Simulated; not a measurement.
LuTe: stiffness from a series of strains

```xyz
2
Lattice="0.0000 2.9805 2.9805 2.9805 0.0000 2.9805 2.9805 2.9805 0.0000" Properties=species:S:1:pos:R:3 pbc="T T T"
Lu    0.0000    0.0000    0.0000
Te    2.9805    2.9805    2.9805
```

Atoms are numbered in the order listed.

Conventional cell: a = 5.961 Å, b = 5.961 Å, c = 5.961 Å, α = 90.00°, β = 90.00°, γ = 90.00°. Lu (atom 1) is surrounded by 6 Te at 2.98 Å. Te (atom 2) has 6 Lu at 2.98 Å as nearest neighbours.

The cell is COD entry 1538178, as deposited and not checked against the literature; nothing was relaxed.

No spin–orbit coupling, which matters for the heavy atoms here.

Theory: DFT, PBEsol, all-electron LAPW, scalar-relativistic.

Numerical set-up: a Γ-centred 12×12×12 k mesh, Fermi–Dirac smearing of 0.03 eV, basis error target 1 meV/atom, no spin polarisation.

The strain is applied along the Cartesian axes of the cell as listed (the other components stay zero). Fractional coordinates are held (clamped ions).

σ is the change of stress from the unstrained cell, whose pressure is -0.39 GPa (positive in compression); in σ tension is positive, so slopes are stress–strain coefficients at that pressure. In a metal the k mesh adds noise.

Only quantities that a quadratic follows smoothly over the whole series are listed; rougher ones are left out.

```
    εzz  σzz (GPa)  σxx (GPa)
-0.0200      -4.41      -0.21
 0.0000       0.00       0.00
 0.0100       1.84       0.09
 0.0200       3.43       0.19
```

Question: Fit the series and read off the stiffness at zero strain.

Answer: Least-squares fits y = p0 + p1 x + p2 x² to the rows give σzz (GPa): p1 = 196, p2 = -1200; σxx (GPa): p1 = 9.95, p2 = -18. So C11 = 196 GPa and C12 = 10 GPa, which gives B = (C11 + 2 C12)/3 = 72 GPa.

Question: One run, at εzz = -0.0100, is withheld. Predict its row.

Answer: The fits give -2.08, -0.10; the run gave -2.08, -0.10.

Time and hardware: 5 timed runs behind this (inputs of 2 atoms) needed 36 to 73 s of wall time each (median 72 s), on one thread of Arm Neoverse V2. Launch command: `dft run input.yaml --threads 1 --pin off --max-ram 3072MiB --backend cpu --events-out ev --progress --plain --runs-dir out`. The hosts were shared, and the program was a development build.
